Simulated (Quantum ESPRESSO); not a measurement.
# GeSe (Fm-3m) in Quantum ESPRESSO: reference runs, part 2 of 2

Quantum ESPRESSO 7.5.

### 3 Single point, PBE (atoms moved at random, drawn with an rms of 0.05 Å)

Contents of pw.in:

```
&CONTROL
  calculation = 'scf'
  prefix = 'pwscf'
  outdir = './tmp'
  pseudo_dir = './pseudo'
  tprnfor = .true.
  tstress = .true.
  disk_io = 'nowf'
/
&SYSTEM
  ibrav = 0
  nat = 2
  ntyp = 2
  ecutwfc = 55
  ecutrho = 440
  nbnd = 16
  occupations = 'smearing'
  smearing = 'fd'
  degauss = 0.00367493
/
&ELECTRONS
  conv_thr = 4d-10
  electron_maxstep = 120
  mixing_beta = 0.5
/
ATOMIC_SPECIES
Se    78.9710 Se_pbe_v1.uspp.F.UPF
Ge    72.6300 ge_pbe_v1.4.uspp.F.UPF
CELL_PARAMETERS angstrom
   0.0000000000    2.8084536552    2.8084536552
   2.8084536552    0.0000000000    2.8084536552
   2.8084536552    2.8084536552    0.0000000000
ATOMIC_POSITIONS crystal
Se     0.5097740000    0.4811910000    0.5041580000
Ge    -0.0205410000    0.0114870000   -0.0035740000
K_POINTS automatic
8 8 8 0 0 0
```

Potentials or basis: SSSP 1.3 efficiency PBE.

The run is started by

```
OMP_NUM_THREADS=1 pw.x -in pw.in > pw.out
```

pw.out:

```text
This program is part of the open-source Quantum ESPRESSO suite
     for quantum simulation of materials; please cite
         "P. Giannozzi et al., J. Phys.:Condens. Matter 21 395502 (2009);
         "P. Giannozzi et al., J. Phys.:Condens. Matter 29 465901 (2017);
         "P. Giannozzi et al., J. Chem. Phys. 152 154105 (2020);
     in publications or presentations arising from this work. More details at

     Subspace diagonalization in iterative solution of the eigenvalue problem:
     a serial algorithm will be used

     G-vector sticks info
     --------------------
     sticks:   dense  smooth     PW     G-vecs:    dense   smooth      PW
     Sum        1711     847    253                46367    16457    2733

     Using Slab Decomposition

     bravais-lattice index     =            0
     lattice parameter (alat)  =       7.5055  a.u.
     unit-cell volume          =     298.9705 (a.u.)^3
     number of atoms/cell      =            2
     number of atomic types    =            2
     number of electrons       =        20.00
     number of Kohn-Sham states=           16
     kinetic-energy cutoff     =      55.0000  Ry
     charge density cutoff     =     440.0000  Ry
     scf convergence threshold =      4.0E-10
     mixing beta               =       0.5000
     number of iterations used =            8  plain     mixing
     Exchange-correlation=  SLA  PW   PBX  PBC
                           (   1   4   3   4   0   0   0)

     celldm(1)=   7.505526  celldm(2)=   0.000000  celldm(3)=   0.000000
     celldm(4)=   0.000000  celldm(5)=   0.000000  celldm(6)=   0.000000

     crystal axes: (cart. coord. in units of alat)
               a(1) = (   0.000000   0.707107   0.707107 )
               a(2) = (   0.707107   0.000000   0.707107 )
               a(3) = (   0.707107   0.707107   0.000000 )

     reciprocal axes: (cart. coord. in units 2 pi/alat)
               b(1) = ( -0.707107  0.707107  0.707107 )
               b(2) = (  0.707107 -0.707107  0.707107 )
               b(3) = (  0.707107  0.707107 -0.707107 )

     PseudoPot. # 1 for Se read from file:
     Se_pbe_v1.uspp.F.UPF
     Pseudo is Ultrasoft + core correction, Zval =  6.0
     Generated by new atomic code, or converted to UPF format
     Using radial grid of  877 points,  6 beta functions with:
                l(1) =   0
                l(2) =   0
                l(3) =   1
                l(4) =   1
                l(5) =   2
                l(6) =   2
     Q(r) pseudized with  8 coefficients,  rinner =    1.300   1.300   1.300
                                                       1.300   1.300

     PseudoPot. # 2 for Ge read from file:
     ge_pbe_v1.4.uspp.F.UPF
     Pseudo is Ultrasoft + core correction, Zval = 14.0
     Generated by new atomic code, or converted to UPF format
     Using radial grid of  873 points,  6 beta functions with:
                l(1) =   0
                l(2) =   0
                l(3) =   1
                l(4) =   1
                l(5) =   2
                l(6) =   2
     Q(r) pseudized with  8 coefficients,  rinner =    1.400   1.400   1.400
                                                       1.400   1.400

     atomic species   valence    mass     pseudopotential
     Se                6.00    78.97100     Se( 1.00)
     Ge               14.00    72.63000     Ge( 1.00)

     No symmetry found

   Cartesian axes

     site n.     atom                  positions (alat units)
         1        Se     tau(   1) = (   0.6967470   0.7169582   0.7007181  )
         2        Ge     tau(   2) = (   0.0055953  -0.0170519  -0.0064021  )

     number of k points=   260  Fermi-Dirac smearing, width (Ry)=  0.0037

     Number of k-points >= 100: set verbosity='high' to print them.

     Dense  grid:    46367 G-vectors     FFT dimensions: (  54,  54,  54)

     Smooth grid:    16457 G-vectors     FFT dimensions: (  36,  36,  36)

     Initial potential from superposition of free atoms

     starting charge      19.9991, renormalised to      20.0000
     Starting wfcs are   13 randomized atomic wfcs +    3 random wfcs

     Self-consistent Calculation

     iteration #  1     ecut=    55.00 Ry     beta= 0.50
     Davidson diagonalization with overlap
     ethr =  1.00E-02,  avg # of iterations =  5.0

     Threshold (ethr) on eigenvalues was too large:
     Diagonalizing with lowered threshold

     Davidson diagonalization with overlap
     ethr =  1.33E-04,  avg # of iterations =  3.6

     total energy              =    -257.27821415 Ry
     estimated scf accuracy    <       0.02618839 Ry

     iteration #  2     ecut=    55.00 Ry     beta= 0.50
     Davidson diagonalization with overlap
     ethr =  1.31E-04,  avg # of iterations =  2.0

     total energy              =    -257.28450869 Ry
     estimated scf accuracy    <       0.00293574 Ry

     iteration #  3     ecut=    55.00 Ry     beta= 0.50
     Davidson diagonalization with overlap
     ethr =  1.47E-05,  avg # of iterations =  2.6

     total energy              =    -257.28508936 Ry
     estimated scf accuracy    <       0.00041566 Ry

     iteration #  4     ecut=    55.00 Ry     beta= 0.50
     Davidson diagonalization with overlap
     ethr =  2.08E-06,  avg # of iterations =  3.8

     total energy              =    -257.28512385 Ry
     estimated scf accuracy    <       0.00000254 Ry

     iteration #  5     ecut=    55.00 Ry     beta= 0.50
     Davidson diagonalization with overlap
     ethr =  1.27E-08,  avg # of iterations =  5.0

     total energy              =    -257.28513450 Ry
     estimated scf accuracy    <       0.00000024 Ry

     iteration #  6     ecut=    55.00 Ry     beta= 0.50
     Davidson diagonalization with overlap
     ethr =  1.19E-09,  avg # of iterations =  2.9

     total energy              =    -257.28513457 Ry
     estimated scf accuracy    <       0.00000001 Ry

     iteration #  7     ecut=    55.00 Ry     beta= 0.50
     Davidson diagonalization with overlap
     ethr =  5.48E-11,  avg # of iterations =  3.9

     total energy              =    -257.28513458 Ry
     estimated scf accuracy    <          8.0E-10 Ry

     iteration #  8     ecut=    55.00 Ry     beta= 0.50
     Davidson diagonalization with overlap
     ethr =  4.01E-12,  avg # of iterations =  2.6

     End of self-consistent calculation

     Number of k-points >= 100: set verbosity='high' to print the bands.

     the Fermi energy is     8.4300 ev

!    total energy              =    -257.28513458 Ry
     estimated scf accuracy    <          6.4E-11 Ry
     smearing contrib. (-TS)   =      -0.00002568 Ry
     internal energy E=F+TS    =    -257.28510890 Ry

     The total energy is F=E-TS. E is the sum of the following terms:
     one-electron contribution =    -136.31775216 Ry
     hartree contribution      =      84.35771644 Ry
     xc contribution           =     -87.93053868 Ry
     ewald contribution        =    -117.39453450 Ry

     convergence has been achieved in   8 iterations

     Forces acting on atoms (cartesian axes, Ry/au):

     atom    1 type  1   force =    -0.00166637    0.00302015    0.00000148
     atom    2 type  2   force =     0.00166637   -0.00302015   -0.00000148

     Total force =     0.004878     Total SCF correction =     0.000006

     Computing stress (Cartesian axis) and pressure

          total   stress  (Ry/bohr**3)                   (kbar)     P=       17.36
   0.00011581  -0.00001604  -0.00000001           17.04       -2.36       -0.00
  -0.00001604   0.00012924   0.00000001           -2.36       19.01        0.00
  -0.00000001   0.00000001   0.00010904           -0.00        0.00       16.04

=------------------------------------------------------------------------------=
   JOB DONE.
=------------------------------------------------------------------------------=
```

Results:

```yaml
Free_energy: -3500.5426 eV
Pressure: 1.7 GPa
Largest_force: 0.089 eV/Å
Band_gap_on_the_k_mesh: 0.18 eV, direct
```

Forces in eV/Å, atoms in the order of the input:
```
Se  -0.043  0.078  0.000
Ge   0.043 -0.078  0.000
```

Levels at points of the mesh, in eV from the valence-band top:
```
             k point  band 6  band 7  band 8  band 9  band 10  band 11  band 12  band 13  band 14  band 15
  (0.00, 0.00, 0.00)  -14.96   -5.48   -2.39   -2.33    -2.32     3.91     3.93     4.10     5.98     6.13
 (0.00, 0.00, -0.50)  -13.48   -9.55   -2.18   -2.14     0.00     0.18     0.69     0.75     9.36    10.84
(0.00, -0.50, -0.50)  -13.17   -7.43   -6.33   -4.19    -4.18     2.69     5.67     5.73     6.94    10.88
  (0.50, 0.50, 0.50)  -13.48   -9.55   -2.18   -2.14     0.00     0.18     0.69     0.75     9.36    10.84
 (-0.50, 0.00, 0.00)  -13.50   -9.50   -2.19   -2.10    -0.20     0.36     0.64     0.72     9.30    10.95
 (0.00, -0.50, 0.00)  -13.50   -9.50   -2.19   -2.10    -0.20     0.36     0.64     0.72     9.30    10.95
(-0.50, 0.00, -0.50)  -13.16   -7.55   -6.21   -4.19    -4.19     2.76     5.64     5.66     6.98    10.89
(-0.50, -0.50, 0.00)  -13.17   -7.35   -6.41   -4.22    -4.14     2.66     5.66     5.78     6.93    10.87
```

### 4 Single point, PBE, 20.82 Å³/atom

pw.in: that of step 3 with these lines changed.

```diff
@@ -29,8 +29,8 @@
 CELL_PARAMETERS angstrom
-   0.0000000000    2.8084536552    2.8084536552
-   2.8084536552    0.0000000000    2.8084536552
-   2.8084536552    2.8084536552    0.0000000000
+   0.0000000000    2.7511221876    2.7511221876
+   2.7511221876    0.0000000000    2.7511221876
+   2.7511221876    2.7511221876    0.0000000000
 ATOMIC_POSITIONS crystal
-Se     0.5097740000    0.4811910000    0.5041580000
-Ge    -0.0205410000    0.0114870000   -0.0035740000
+Se     0.5000000000    0.5000000000    0.5000000000
+Ge     0.0000000000    0.0000000000    0.0000000000
 K_POINTS automatic
```

The run is started by

```
OMP_NUM_THREADS=1 pw.x -in pw.in > pw.out
```

The run converged. Its results:

| Quantity | Value |
| --- | --- |
| Free energy | -3500.4756 eV |
| Pressure | 5.9 GPa |
| Band gap on the k mesh | 0.36 eV, direct |

### 5 Single point, PBE, 21.27 Å³/atom

pw.in: that of step 4 with these lines changed.

```diff
@@ -29,5 +29,5 @@
 CELL_PARAMETERS angstrom
-   0.0000000000    2.7511221876    2.7511221876
-   2.7511221876    0.0000000000    2.7511221876
-   2.7511221876    2.7511221876    0.0000000000
+   0.0000000000    2.7704969259    2.7704969259
+   2.7704969259    0.0000000000    2.7704969259
+   2.7704969259    2.7704969259    0.0000000000
 ATOMIC_POSITIONS crystal
```

The run is started by

```
OMP_NUM_THREADS=1 pw.x -in pw.in > pw.out
```

Hardware: 1 thread of Intel Xeon Platinum 8259CL at 2.50GHz (Skylake/Cascade Lake), shared host.

The run converged. Its results:

| Quantity | Value |
| --- | --- |
| Free energy | -3500.5038 eV |
| Pressure | 4.3 GPa |
| Band gap on the k mesh | 0.28 eV, direct |

### 6 Single point, PBE, 21.71 Å³/atom

pw.in: that of step 5 with these lines changed.

```diff
@@ -29,5 +29,5 @@
 CELL_PARAMETERS angstrom
-   0.0000000000    2.7704969259    2.7704969259
-   2.7704969259    0.0000000000    2.7704969259
-   2.7704969259    2.7704969259    0.0000000000
+   0.0000000000    2.7896044050    2.7896044050
+   2.7896044050    0.0000000000    2.7896044050
+   2.7896044050    2.7896044050    0.0000000000
 ATOMIC_POSITIONS crystal
```

Potentials or basis: SSSP 1.3 efficiency PBE.

The run is started by

```
OMP_NUM_THREADS=1 pw.x -in pw.in > pw.out
```

Results (log left out):

```
Free energy            : -3500.5233 eV
Pressure               : 2.8 GPa
Band gap on the k mesh : 0.21 eV, direct
```

### 7 Single point, PBE, 22.15 Å³/atom

pw.in: that of step 6 with these lines changed.

```diff
@@ -29,5 +29,5 @@
 CELL_PARAMETERS angstrom
-   0.0000000000    2.7896044050    2.7896044050
-   2.7896044050    0.0000000000    2.7896044050
-   2.7896044050    2.7896044050    0.0000000000
+   0.0000000000    2.8084536552    2.8084536552
+   2.8084536552    0.0000000000    2.8084536552
+   2.8084536552    2.8084536552    0.0000000000
 ATOMIC_POSITIONS crystal
```

The run is started by

```
OMP_NUM_THREADS=1 pw.x -in pw.in > pw.out
```

It converged, with:

- Free energy: -3500.5350 eV
- Pressure: 1.4 GPa
- Band gap on the k mesh: 0.14 eV, direct

### 8 Single point, PBE, 22.59 Å³/atom

pw.in: that of step 7 with these lines changed.

```diff
@@ -29,5 +29,5 @@
 CELL_PARAMETERS angstrom
-   0.0000000000    2.8084536552    2.8084536552
-   2.8084536552    0.0000000000    2.8084536552
-   2.8084536552    2.8084536552    0.0000000000
+   0.0000000000    2.8270532281    2.8270532281
+   2.8270532281    0.0000000000    2.8270532281
+   2.8270532281    2.8270532281    0.0000000000
 ATOMIC_POSITIONS crystal
```

The run is started by

```
OMP_NUM_THREADS=1 pw.x -in pw.in > pw.out
```

Hardware: 1 thread of Intel Xeon Platinum 8259CL at 2.50GHz (Skylake/Cascade Lake), shared host.

Results (log left out):

- Free energy: -3500.5396 eV
- Pressure: 0.2 GPa
- Band gap on the k mesh: 0.07 eV, direct

### 9 Single point, PBE, 23.04 Å³/atom

pw.in: that of step 8 with these lines changed.

```diff
@@ -29,5 +29,5 @@
 CELL_PARAMETERS angstrom
-   0.0000000000    2.8270532281    2.8270532281
-   2.8270532281    0.0000000000    2.8270532281
-   2.8270532281    2.8270532281    0.0000000000
+   0.0000000000    2.8454112310    2.8454112310
+   2.8454112310    0.0000000000    2.8454112310
+   2.8454112310    2.8454112310    0.0000000000
 ATOMIC_POSITIONS crystal
```

Potentials or basis: SSSP 1.3 efficiency PBE.

The run is started by

```
OMP_NUM_THREADS=1 pw.x -in pw.in > pw.out
```

Hardware: 1 thread of Intel Xeon Platinum 8259CL at 2.50GHz (Skylake/Cascade Lake), shared host.

It converged, with:

| Item | Value |
| --- | --- |
| Free energy | -3500.5378 eV |
| Pressure | -0.8 GPa |
| Band gap on the k mesh | 0.01 eV, direct |

### 10 Single point, PBE, 23.48 Å³/atom

pw.in: that of step 9 with these lines changed.

```diff
@@ -29,5 +29,5 @@
 CELL_PARAMETERS angstrom
-   0.0000000000    2.8454112310    2.8454112310
-   2.8454112310    0.0000000000    2.8454112310
-   2.8454112310    2.8454112310    0.0000000000
+   0.0000000000    2.8635353580    2.8635353580
+   2.8635353580    0.0000000000    2.8635353580
+   2.8635353580    2.8635353580    0.0000000000
 ATOMIC_POSITIONS crystal
```

The run is started by

```
OMP_NUM_THREADS=1 pw.x -in pw.in > pw.out
```

The run converged. Its results:

- Free energy: -3500.5304 eV
- Pressure: -1.8 GPa
- Band gap on the k mesh: 0.05 eV, direct

### 11 Equation of state, PBE

Potentials or basis: SSSP 1.3 efficiency PBE.

This step only gathers the single runs of the series.

What came out:

```
Equilibrium volume                      : 22.69 Å³/atom
Bulk modulus                            : 57 GPa
Pressure derivative of the bulk modulus : 4.4
```

Energy against volume, from the lowest point:
| volume (Å³/atom) | energy (meV/atom) |
| --- | --- |
| 20.822 | 31.99 |
| 21.265 | 17.87 |
| 21.708 | 8.13 |
| 22.151 | 2.30 |
| 22.594 | 0.00 |
| 23.037 | 0.86 |
| 23.481 | 4.58 |

### 12 Overview

| task | cell | gap on the mesh (eV) | pressure (GPa) |
| --- | --- | --- | --- |
| single point | as given | 0.14 | 1.4 |
| single point | atoms moved at random, drawn with an rms of 0.05 Å | 0.18 | 1.7 |
| equation of state | as given | - | - |

Alike in all rows: level PBE; potentials or basis SSSP 1.3 efficiency PBE; no spin polarisation; k mesh 8 × 8 × 8; cutoff (eV) 748; smearing fermi-dirac 0.05 eV.

Absolute energies hang on the potentials; compare differences alone.
